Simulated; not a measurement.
# Zn2SeS (R3m): how far a G0W0 gap depends on its settings, part 2 of 3

Plane waves. The steps go on from the part before.

## (6) Starting from LDA

Contents of input.yaml:

```yaml
crystal:
  lattice:
    - [1.9539220139, 1.1280974007, 6.3872668826]
    - [-1.9539220139, 1.1280974007, 6.3872668826]
    - [0.0, -2.2561948014, 6.3872668826]
  atoms:
    - { symbol: Zn, position: [0.0037738626, 0.0037738626, 0.0037738626] }
    - { symbol: Zn, position: [0.4963944496, 0.4963944496, 0.4963944496] }
    - { symbol: Se, position: [0.624441102, 0.624441102, 0.624441102] }
    - { symbol: S, position: [0.1253895859, 0.1253895859, 0.1253895859] }
kpoints:
  mp_grid: { grid: [4, 4, 4] }
hamiltonian:
  xc: lda
scf:
  occupations: { method: fixed }
gw:
  n_empty_bands: 317
  ecut_chi: 140
  qp_bands: [v2, c2]
  qp_kpoints: band_edges
  screening: { model: contour_deformation }
```

Command:

```console
$ dft run input.yaml --threads 2 --pin off --max-ram 3686MiB --backend cpu --events-out ev --progress --plain --runs-dir out
```

Log:

```text
Warning: RAYON_NUM_THREADS=2 ignored (pool sized by the plan → 2); use --threads N
Engine: dft, x86_64-unknown-linux-gnu
Pseudopotentials: kind: paw
Pseudopotential: Zn, paw, valence charge 12, recommended cutoff 420 eV (normal), Zn.paw
Pseudopotential: Se, paw, valence charge 16, recommended cutoff 420 eV (normal), Se.paw
Pseudopotential: S, paw, valence charge 6, recommended cutoff 420 eV (normal), S.paw
Functional definition: SPW92
  exchange = slater_x
  correlation = pw_c
Crystal: 4 atoms, lattice volume = 84.473 Å³
Basis set: ecut = 420 eV, 1701 PW (Γ)
Bands: 28, of which v1, the nominal top of the filled ones, is band 23 counted from 1 (22 counted from 0)
Symmetry: 6 space group operations
Space group: R3m (ITA 160), of the structure as read, at distance tolerance 4.4e-5 Å
k-points: 13 of 64 (time reversal used)
Non-local potential: Zn, projectors of the file, l = 0: 2, l = 1: 2, l = 2: 3, l = 3: 1
Non-local potential: Se, projectors of the file, l = 0: 2, l = 1: 2, l = 2: 3, l = 3: 1
Non-local potential: S, projectors of the file, l = 0: 2, l = 1: 2, l = 2: 2
PAW form: soft (Blöchl's): semilocal exchange-correlation on the pseudo side does not see the compensation charge
PAW frozen core: Zn, regenerated for the run's functional, and the local potential with it (the file was generated under x = pbe(κ = 0.804, μ = 0.2195149727645171), c = pbe(β = 0.06672455060314922))
PAW frozen core: Se, regenerated for the run's functional, and the local potential with it (the file was generated under x = pbe(κ = 0.804, μ = 0.2195149727645171), c = pbe(β = 0.06672455060314922))
PAW frozen core: S, regenerated for the run's functional, and the local potential with it (the file was generated under x = pbe(κ = 0.804, μ = 0.2195149727645171), c = pbe(β = 0.06672455060314922))
PAW one-centre angular grid: Zn, 590 points (default); XC on 64 Gauss nodes
PAW one-centre angular grid: Se, 590 points (default); XC on 64 Gauss nodes
PAW one-centre angular grid: S, 110 points (default); XC on 64 Gauss nodes
Initial density: superposition of atomic densities (neutral atoms: chi_scale 0, normalization atom), corrected by the library's trained network
Initial wavefunctions: pseudopotential atomic-orbital guess
Functional: x = slater, c = lda
SCF iter   1: F=—  HF=-12748.130186 eV  |F-HF|=—  |Δ(HF+E_count)|=         —  Δρ=5.98e-3  dr2=2.48e-2  ethr=1.77e-3  ⟨swp⟩=4.9  Hψ=1470  notcnv=0  defer=38
preconditioner: auto → Resta (q_TF=auto, 2.465 Å⁻¹)  ε∞=6.0  [insulator: Δε(μ)=1.223 eV  Ē_g=10.855 eV  n_scr=22 (ndim 8)  ℏωp=24.2 eV  f_vac=0.071  ε∞_Penn≈6.0]
SCF iter   2: F=—  HF=-12748.123745 eV  |F-HF|=—  |Δ(HF+E_count)|=   6.44e-3  Δρ=2.66e-3  dr2=6.13e-3  ethr=5.40e-5  ⟨swp⟩=2.7  Hψ=686  notcnv=0  defer=39
SCF iter   3: F=—  HF=-12748.122591 eV  |F-HF|=—  |Δ(HF+E_count)|=   1.15e-3  Δρ=1.87e-3  dr2=1.45e-3  ethr=1.33e-5  ⟨swp⟩=2.1  Hψ=586  notcnv=0  defer=39
SCF iter   4: F=—  HF=-12748.121869 eV  |F-HF|=—  |Δ(HF+E_count)|=   7.22e-4  Δρ=3.95e-4  dr2=1.09e-4  ethr=3.16e-6  ⟨swp⟩=2.0  Hψ=585  notcnv=0  defer=39
SCF iter   5: F=—  HF=-12748.121862 eV  |F-HF|=—  |Δ(HF+E_count)|=   7.29e-6  Δρ=7.38e-5  dr2=7.30e-6  ethr=2.36e-7  ⟨swp⟩=2.3  Hψ=599  notcnv=0  defer=13
SCF iter   6: F=—  HF=-12748.121865 eV  |F-HF|=—  |Δ(HF+E_count)|=   2.79e-6  Δρ=4.36e-5  dr2=1.50e-6  ethr=1.59e-8  ⟨swp⟩=2.0  Hψ=650  notcnv=0  defer=13
SCF iter   7: F=—  HF=-12748.121864 eV  |F-HF|=—  |Δ(HF+E_count)|=   1.21e-6  Δρ=2.04e-5  dr2=3.20e-7  ethr=3.25e-9  ⟨swp⟩=2.0  Hψ=650  notcnv=0  defer=13
SCF iter   8: F=—  HF=-12748.121864 eV  |F-HF|=—  |Δ(HF+E_count)|=   2.96e-8  Δρ=1.13e-5  dr2=7.26e-8  ethr=2.17e-10  ⟨swp⟩=9.0  Hψ=1632  notcnv=0
SCF iter   9: F=-12748.121864 eV  HF=-12748.121864 eV  |F-HF|=4.87e-9  |Δ(HF+E_count)|=   4.33e-8  Δρ=3.60e-6  dr2=7.40e-9  ethr=1.58e-10  ⟨swp⟩=3.2  Hψ=961  notcnv=0
SCF 1 converged in 9 iterations: F = -12748.121864 eV  dr2 = 7.40e-9
NSCF: frozen V_eff on 13 k-points
G₀W₀ screening: q 1/13
G₀W₀ screening: q 2/13 (q-point 5)
G₀W₀ screening: q 3/13 (q-point 2)
G₀W₀ screening: q 4/13
G₀W₀ screening: q 5/13 (q-point 6)
G₀W₀ screening: q 6/13 (q-point 9)
G₀W₀ screening: q 7/13 (q-point 10)
G₀W₀ screening: q 8/13 (q-point 11)
G₀W₀ screening: q 9/13 (q-point 12)
G₀W₀ screening: q 10/13 (q-point 3)
G₀W₀ screening: q 11/13 (q-point 7)
G₀W₀ screening: q 12/13 (q-point 8)
G₀W₀ screening: q 13/13
G₀W₀ self-energy: k 1/6
G₀W₀ self-energy: k 2/6
G₀W₀ self-energy: k 3/6
G₀W₀ self-energy: k 4/6
G₀W₀ self-energy: k 5/6
G₀W₀ self-energy: k 6/6
NSCF: frozen V_eff on 1 k-points
NSCF: frozen V_eff on 1 k-points
NSCF: frozen V_eff on 1 k-points
SCF converged after 9 iterations
Free energy (F): -12748.121864 eV
Harris-Foulkes:  -12748.121864 eV  (|F-HF|=4.87e-9)
Internal energy: -12748.121864 eV  (E = F + TS)
E sigma→0 (E₀):  -12748.121864 eV
Fermi energy:    6.259100 eV
--- Per-component energies (eV) ---
  E_band       = -393.531188
  E_kinetic    = 489.818997
  E_local      = -6671.086990  (includes V_loc(G=0)·N_el)
  E_nonlocal   = 674.142727
  E_hartree    = 2997.860271
  E_xc         = -470.656220
  E_vxc        = -293.040208  (∫ρ·V_xc dr)
  E_paw        = -5908.906545  (= ΣΔE_a)
  E_vpaw       = -589.086939  (= ΣTr[D̂ρ^β])
  E_aug_tail   = -0.001283  (compensation charges beyond the density's cutoff)
  E_ewald      = -3864.777664
  E_core_change = 5.484842  (= ΣΔE_core)
  E_smearing   = -0.000000  (= −TS)
  E_closure    = -0.000000  (closes the sum)
  Σ components = -12748.121864   (vs F -12748.121864, Δ=0.00e0)
--- Band table (eV; the first three rows and the last of 13) ---
  k-point 0: bands = ["-40.6967", "-40.6898", "-40.6898", "-40.6764", "-40.6764", "-7.1494", "-6.2682", "-0.5572", "-0.5572", "-0.5169", "-0.3599", "-0.3599", "-0.1307", "-0.1307", "-0.0220", "-0.0220", "0.0925", "0.7180", "5.0744", "5.0744", "6.0588", "6.2591", "6.2591", "7.4903", "8.8718", "12.0122", "12.0122", "12.0755"]
  k-point 1: bands = ["-40.6966", "-40.6899", "-40.6898", "-40.6764", "-40.6762", "-6.7695", "-6.1057", "-0.5450", "-0.4747", "-0.4489", "-0.3657", "-0.2875", "-0.1636", "-0.1313", "-0.0698", "-0.0198", "0.1311", "1.2639", "3.1316", "3.6331", "4.5693", "5.3193", "5.4611", "9.5200", "10.2738", "11.1926", "12.2019", "13.1692"]
  k-point 2: bands = ["-40.6965", "-40.6900", "-40.6899", "-40.6764", "-40.6760", "-6.1382", "-6.1234", "-0.4885", "-0.3853", "-0.3797", "-0.2435", "-0.2289", "-0.2017", "-0.1150", "0.0054", "0.0402", "0.1056", "1.3569", "1.5520", "3.4792", "3.7191", "4.1540", "4.8094", "9.7335", "10.1586", "11.6027", "11.8193", "13.6555"]
  k-point 12: bands = ["-40.6967", "-40.6898", "-40.6898", "-40.6764", "-40.6764", "-6.7846", "-6.7106", "-0.5393", "-0.5393", "-0.4981", "-0.4148", "-0.3561", "-0.3561", "-0.1497", "-0.1497", "-0.0306", "-0.0306", "2.9228", "3.1729", "5.2349", "5.2349", "6.0145", "6.0145", "8.7430", "9.2637", "12.3535", "12.4919", "12.4919"]
--- G₀W₀: contour deformation, 7 samples at zero and on the imaginary axis and 1 off it, 64 q-points, 317 empty bands' worth ---
  eigenvalues of the whole cell's RPA ε∞ on this k-mesh (on a slab, of 1 + 4πα/V) = 8.1337, 10.2611, 10.2611; static W/v taken at q = 0 is 0.097546
  bands read: the sum over 340 bands ends inside a degenerate multiplet in 2 slots, whose members it reads at an even weight; the widest, k=0: bands 340 to 341 (counted from 1) at 1/2 each
  gw.qp_kpoints: band_edges: 6 of 13 stored k-points solved, in 1 pass; an edge of the gap read off the rows below is read off those points alone
    valence top: of the k-points left out ik 10 came nearest to being solved in a further pass, in band 23 (counted from 1, as in the quasiparticle table): it holds the edge there only if its correction is more favourable than any solved in that band by at least 0.581 eV; those differ by 0.044 eV
    conduction bottom: of the k-points left out ik 9 came nearest to being solved in a further pass, in band 25 (counted from 1, as in the quasiparticle table): it holds the edge there only if its correction is more favourable than any solved in that band by at least 1.933 eV; those differ by 0.290 eV
    ik  band        ε_KS         Σx   Σc(E_QP)       V_xc       Z   E_QP_lin       E_QP  E_QP is
     0    22      6.2591   -22.0241     2.2003   -19.1862  0.7605     5.6092     5.6215  root
     0    23      6.2591   -22.0241     2.2003   -19.1862  0.7605     5.6092     5.6215  root
     0    24      7.4903    -9.5367    -4.0167   -14.1406  0.7861     8.0866     8.0775  root
     0    25      8.8718    -8.8459    -4.2857   -13.7694  0.7841     9.5218     9.5097  root
     3    22      5.5986   -21.5446     2.2581   -18.6446  0.7555     4.9443     4.9567  root
     3    23      5.7243   -21.3271     2.2828   -18.3863  0.7571     5.0526     5.0663  root
     3    24      8.9540    -9.0239    -4.2383   -13.8636  0.7811     9.5657     9.5554  root
     3    25      9.9645    -8.1785    -4.2212   -12.9191  0.7817    10.4915    10.4838  root
     6    22      5.2221   -20.8153     2.2990   -17.8593  0.7540     4.5514     4.5651  root
     6    23      5.3005   -20.7581     2.3646   -17.7186  0.7540     4.6105     4.6256  root
     6    24      8.7834    -8.8521    -4.1617   -13.6072  0.7848     9.3865     9.3766  root
     6    25      9.0650    -7.4330    -3.7705   -11.5566  0.7929     9.4211     9.4181  root
     7    22      6.1448   -21.6642     2.1913   -18.8321  0.7606     5.4914     5.5040  root
     7    23      6.1448   -21.6642     2.1913   -18.8321  0.7606     5.4914     5.5040  root
     7    24      8.3657    -9.8643    -4.0460   -14.4526  0.7772     8.9160     8.9081  root
     7    25      9.0202    -9.0464    -4.2759   -13.9599  0.7836     9.6700     9.6578  root
    11    22      4.3339   -20.0989     2.6397   -16.7675  0.7424     3.6251     3.6422  root
    11    23      4.6224   -19.7189     2.3603   -16.6774  0.7516     3.9252     3.9413  root
    11    24      9.8688    -8.3722    -4.1257   -13.0121  0.7834    10.3904    10.3830  root
    11    25     10.0029    -8.2264    -4.1321   -12.8447  0.7834    10.4955    10.4890  root
    12    22      6.0145   -21.1788     2.1701   -18.3640  0.7610     5.3569     5.3699  root
    12    23      6.0145   -21.1788     2.1701   -18.3640  0.7610     5.3569     5.3699  root
    12    24      8.7430    -8.6883    -4.3894   -13.6875  0.7766     9.3640     9.3529  root
    12    25      9.2637    -9.0485    -4.3448   -14.0369  0.7818     9.9200     9.9073  root
```

Run time: 2.9 min. Hardware: 2 threads of Intel Xeon 6975P-C (Granite Rapids), shared host; peak memory 1 GiB.

With 317 empty bands and 140 eV for the screening, the 4×4×4 mesh shows 1.23 eV for LDA and 2.46 eV for the quasiparticles (+1.23 eV). The renormalisation factors Z of the two edge bands lie between 0.75 and 0.79.

## (7) Starting from PBE

input.yaml: that of step 6 with these lines changed.

```diff
@@ -13,3 +13,3 @@
 hamiltonian:
-  xc: lda
+  xc: pbe
 scf:
```

Command:

```console
$ dft run input.yaml --threads 2 --pin off --max-ram 3686MiB --backend cpu --events-out ev --progress --plain --runs-dir out
```

Log:

```text
Warning: RAYON_NUM_THREADS=2 ignored (pool sized by the plan → 2); use --threads N
Engine: dft, x86_64-unknown-linux-gnu
Pseudopotentials: kind: paw
Pseudopotential: Zn, paw, valence charge 12, recommended cutoff 420 eV (normal), Zn.paw
Pseudopotential: Se, paw, valence charge 16, recommended cutoff 420 eV (normal), Se.paw
Pseudopotential: S, paw, valence charge 6, recommended cutoff 420 eV (normal), S.paw
Functional definition: PBE
  parameter kappa = 0.804
  parameter beta = 0.06672455060314922
  exchange = pbe_x(kappa = kappa, mu = beta*pi^2/3)
  correlation = pbe_c(beta = beta)
Crystal: 4 atoms, lattice volume = 84.473 Å³
Basis set: ecut = 420 eV, 1701 PW (Γ)
Bands: 28, of which v1, the nominal top of the filled ones, is band 23 counted from 1 (22 counted from 0)
Symmetry: 6 space group operations
Space group: R3m (ITA 160), of the structure as read, at distance tolerance 4.4e-5 Å
k-points: 13 of 64 (time reversal used)
Non-local potential: Zn, projectors of the file, l = 0: 2, l = 1: 2, l = 2: 3, l = 3: 1
Non-local potential: Se, projectors of the file, l = 0: 2, l = 1: 2, l = 2: 3, l = 3: 1
Non-local potential: S, projectors of the file, l = 0: 2, l = 1: 2, l = 2: 2
PAW form: soft (Blöchl's): semilocal exchange-correlation on the pseudo side does not see the compensation charge
PAW one-centre angular grid: Zn, 590 points (default); XC on 64 Gauss nodes
PAW one-centre angular grid: Se, 590 points (default); XC on 64 Gauss nodes
PAW one-centre angular grid: S, 110 points (default); XC on 64 Gauss nodes
Initial density: superposition of atomic densities (neutral atoms: chi_scale 0, normalization atom), corrected by the library's trained network
Initial wavefunctions: pseudopotential atomic-orbital guess
Functional: x = pbe(κ = 0.804, μ = 0.2195149727645171), c = pbe(β = 0.06672455060314922)
SCF iter   1: F=—  HF=-13012.142890 eV  |F-HF|=—  |Δ(HF+E_count)|=         —  Δρ=6.79e-4  dr2=4.35e-4  ethr=1.77e-3  ⟨swp⟩=4.9  Hψ=1470  notcnv=0  defer=38
preconditioner: auto → Resta (q_TF=auto, 2.465 Å⁻¹)  ε∞=5.9  [insulator: Δε(μ)=1.481 eV  Ē_g=10.937 eV  n_scr=22 (ndim 8)  ℏωp=24.2 eV  f_vac=0.071  ε∞_Penn≈5.9]
SCF iter   2: F=—  HF=-13012.142826 eV  |F-HF|=—  |Δ(HF+E_count)|=   6.46e-5  Δρ=4.12e-4  dr2=1.41e-4  ethr=9.46e-7  ⟨swp⟩=2.1  Hψ=794  notcnv=0  defer=39
SCF iter   3: F=—  HF=-13012.142869 eV  |F-HF|=—  |Δ(HF+E_count)|=   4.36e-5  Δρ=1.67e-4  dr2=2.41e-5  ethr=3.06e-7  ⟨swp⟩=2.0  Hψ=658  notcnv=0  defer=38
SCF iter   4: F=—  HF=-13012.142874 eV  |F-HF|=—  |Δ(HF+E_count)|=   4.21e-6  Δρ=6.36e-5  dr2=4.64e-6  ethr=5.25e-8  ⟨swp⟩=2.0  Hψ=622  notcnv=0  defer=13
SCF iter   5: F=—  HF=-13012.142874 eV  |F-HF|=—  |Δ(HF+E_count)|=   8.50e-7  Δρ=5.53e-5  dr2=2.10e-6  ethr=1.01e-8  ⟨swp⟩=2.0  Hψ=650  notcnv=0  defer=13
SCF iter   6: F=—  HF=-13012.142874 eV  |F-HF|=—  |Δ(HF+E_count)|=   1.41e-7  Δρ=1.50e-5  dr2=2.45e-7  ethr=4.56e-9  ⟨swp⟩=2.0  Hψ=547  notcnv=0  defer=13
SCF iter   7: F=-13012.142874 eV  HF=-13012.142874 eV  |F-HF|=3.17e-8  |Δ(HF+E_count)|=   1.93e-7  Δρ=5.02e-6  dr2=2.60e-8  ethr=2.17e-10  ⟨swp⟩=8.2  Hψ=1616  notcnv=0
SCF 1 converged in 7 iterations: F = -13012.142874 eV  dr2 = 2.60e-8
NSCF: frozen V_eff on 13 k-points
G₀W₀ screening: q 1/13
G₀W₀ screening: q 2/13 (q-point 5)
G₀W₀ screening: q 3/13 (q-point 2)
G₀W₀ screening: q 4/13
G₀W₀ screening: q 5/13 (q-point 6)
G₀W₀ screening: q 6/13 (q-point 9)
G₀W₀ screening: q 7/13 (q-point 10)
G₀W₀ screening: q 8/13 (q-point 11)
G₀W₀ screening: q 9/13 (q-point 12)
G₀W₀ screening: q 10/13 (q-point 3)
G₀W₀ screening: q 11/13 (q-point 7)
G₀W₀ screening: q 12/13 (q-point 8)
G₀W₀ screening: q 13/13
G₀W₀ self-energy: k 1/6
G₀W₀ self-energy: k 2/6
G₀W₀ self-energy: k 3/6
G₀W₀ self-energy: k 4/6
G₀W₀ self-energy: k 5/6
G₀W₀ self-energy: k 6/6
NSCF: frozen V_eff on 1 k-points
NSCF: frozen V_eff on 1 k-points
NSCF: frozen V_eff on 1 k-points
SCF converged after 7 iterations
Free energy (F): -13012.142874 eV
Harris-Foulkes:  -13012.142874 eV  (|F-HF|=3.17e-8)
Internal energy: -13012.142874 eV  (E = F + TS)
E sigma→0 (E₀):  -13012.142874 eV
Fermi energy:    6.567659 eV
--- Per-component energies (eV) ---
  E_band       = -374.099907
  E_kinetic    = 488.956765
  E_local      = -6653.195665  (includes V_loc(G=0)·N_el)
  E_nonlocal   = 661.011574
  E_hartree    = 2999.746798
  E_xc         = -476.090715
  E_vxc        = -290.097927  (∫ρ·V_xc dr)
  E_paw        = -6167.792695  (= ΣΔE_a)
  E_vpaw       = -580.268781  (= ΣTr[D̂ρ^β])
  E_aug_tail   = -0.001272  (compensation charges beyond the density's cutoff)
  E_ewald      = -3864.777664
  E_smearing   = -0.000000  (= −TS)
  E_closure    = -0.000000  (closes the sum)
  Σ components = -13012.142874   (vs F -13012.142874, Δ=0.00e0)
--- Band table (eV; the first three rows and the last of 13) ---
  k-point 0: bands = ["-40.1860", "-40.1795", "-40.1795", "-40.1666", "-40.1666", "-6.8256", "-5.9590", "-0.1175", "-0.1175", "-0.0782", "0.0799", "0.0799", "0.3228", "0.3228", "0.4293", "0.4293", "0.5426", "1.0977", "5.3783", "5.3783", "6.3619", "6.5677", "6.5677", "8.0440", "9.3890", "12.4445", "12.4445", "12.4999"]
  k-point 1: bands = ["-40.1859", "-40.1795", "-40.1795", "-40.1666", "-40.1664", "-6.4521", "-5.7963", "-0.1060", "-0.0337", "-0.0085", "0.0745", "0.1538", "0.2896", "0.3229", "0.3812", "0.4310", "0.5744", "1.6452", "3.4913", "4.0108", "4.8807", "5.6411", "5.7812", "10.0011", "10.7519", "11.6594", "12.6603", "13.6107"]
  k-point 2: bands = ["-40.1858", "-40.1796", "-40.1795", "-40.1666", "-40.1662", "-5.8731", "-5.7697", "-0.0487", "0.0583", "0.0601", "0.1984", "0.2198", "0.2448", "0.3407", "0.4555", "0.4861", "0.5520", "1.7434", "1.9362", "3.8273", "4.0754", "4.4683", "5.1352", "10.2227", "10.6293", "12.0410", "12.2726", "14.1412"]
  k-point 12: bands = ["-40.1860", "-40.1795", "-40.1795", "-40.1666", "-40.1666", "-6.4482", "-6.4120", "-0.0988", "-0.0988", "-0.0591", "0.0223", "0.0820", "0.0820", "0.3049", "0.3049", "0.4205", "0.4205", "3.3025", "3.5516", "5.5347", "5.5347", "6.3309", "6.3309", "9.2517", "9.7749", "12.8212", "12.9293", "12.9293"]
--- G₀W₀: contour deformation, 7 samples at zero and on the imaginary axis and 1 off it, 64 q-points, 317 empty bands' worth ---
  eigenvalues of the whole cell's RPA ε∞ on this k-mesh (on a slab, of 1 + 4πα/V) = 7.0337, 8.5908, 8.5908; static W/v taken at q = 0 is 0.116691
  bands read: the sum over 340 bands ends inside a degenerate multiplet in 2 slots, whose members it reads at an even weight; the widest, k=0: bands 340 to 341 (counted from 1) at 1/2 each
  gw.qp_kpoints: band_edges: 6 of 13 stored k-points solved, in 1 pass; an edge of the gap read off the rows below is read off those points alone
    valence top: of the k-points left out ik 10 came nearest to being solved in a further pass, in band 23 (counted from 1, as in the quasiparticle table): it holds the edge there only if its correction is more favourable than any solved in that band by at least 0.577 eV; those differ by 0.063 eV
    conduction bottom: of the k-points left out ik 9 came nearest to being solved in a further pass, in band 25 (counted from 1, as in the quasiparticle table): it holds the edge there only if its correction is more favourable than any solved in that band by at least 1.869 eV; those differ by 0.306 eV
    ik  band        ε_KS         Σx   Σc(E_QP)       V_xc       Z   E_QP_lin       E_QP  E_QP is
     0    22      6.5677   -22.1481     2.2865   -18.9899  0.7672     5.6781     5.6960  root
     0    23      6.5677   -22.1481     2.2865   -18.9899  0.7672     5.6781     5.6960  root
     0    24      8.0440    -9.3786    -3.9555   -13.5812  0.7932     8.2921     8.2912  root
     0    25      9.3890    -8.8009    -4.1791   -13.2982  0.7911     9.7090     9.7072  root
     3    22      5.9076   -21.7370     2.3578   -18.5186  0.7621     5.0295     5.0470  root
     3    23      6.0366   -21.4712     2.3709   -18.2065  0.7639     5.1229     5.1427  root
     3    24      9.4578    -8.9381    -4.1540   -13.3958  0.7880     9.7631     9.7615  root
     3    25     10.4473    -8.1664    -4.1098   -12.4993  0.7888    10.6712    10.6703  root
     6    22      5.5341   -20.9887     2.3949   -17.7085  0.7606     4.6294     4.6489  root
     6    23      5.6138   -20.9019     2.4513   -17.5390  0.7608     4.6806     4.7022  root
     6    24      9.2913    -8.7785    -4.0655   -13.1281  0.7917     9.5767     9.5754  root
     6    25      9.5674    -7.3991    -3.6652   -11.0826  0.7999     9.5856     9.5856  root
     7    22      6.4567   -21.7887     2.2781   -18.6282  0.7673     5.5555     5.5743  root
     7    23      6.4567   -21.7887     2.2781   -18.6282  0.7673     5.5555     5.5743  root
     7    24      8.8717    -9.6636    -3.9969   -13.9176  0.7849     9.1298     9.1287  root
     7    25      9.5362    -8.9842    -4.1774   -13.4783  0.7906     9.8547     9.8530  root
    11    22      4.6523   -20.2908     2.7278   -16.6494  0.7496     3.7148     3.7387  root
    11    23      4.9463   -19.8815     2.4557   -16.4916  0.7583     3.9882     4.0122  root
    11    24     10.3469    -8.3484    -4.0227   -12.5938  0.7901    10.5704    10.5696  root
    11    25     10.4810    -8.2122    -4.0280   -12.4347  0.7903    10.6761    10.6754  root
    12    22      6.3309   -21.3050     2.2582   -18.1491  0.7678     5.4131     5.4331  root
    12    23      6.3309   -21.3050     2.2582   -18.1491  0.7678     5.4131     5.4331  root
    12    24      9.2517    -8.6014    -4.2953   -13.2161  0.7841     9.5730     9.5711  root
    12    25      9.7749    -8.9884    -4.2443   -13.5568  0.7889    10.1008    10.0990  root
```

It took 2.8 min on 2 threads of Intel Xeon 6975P-C (Granite Rapids), shared host; peak memory 1 GiB.

On its 4×4×4 mesh the gap goes from 1.48 eV (PBE) to 2.60 eV, a shift of +1.12 eV, with 317 empty bands and a screening cutoff of 140 eV. The renormalisation factors Z of the two edge bands lie between 0.76 and 0.79.

[end of part 2 of 3]
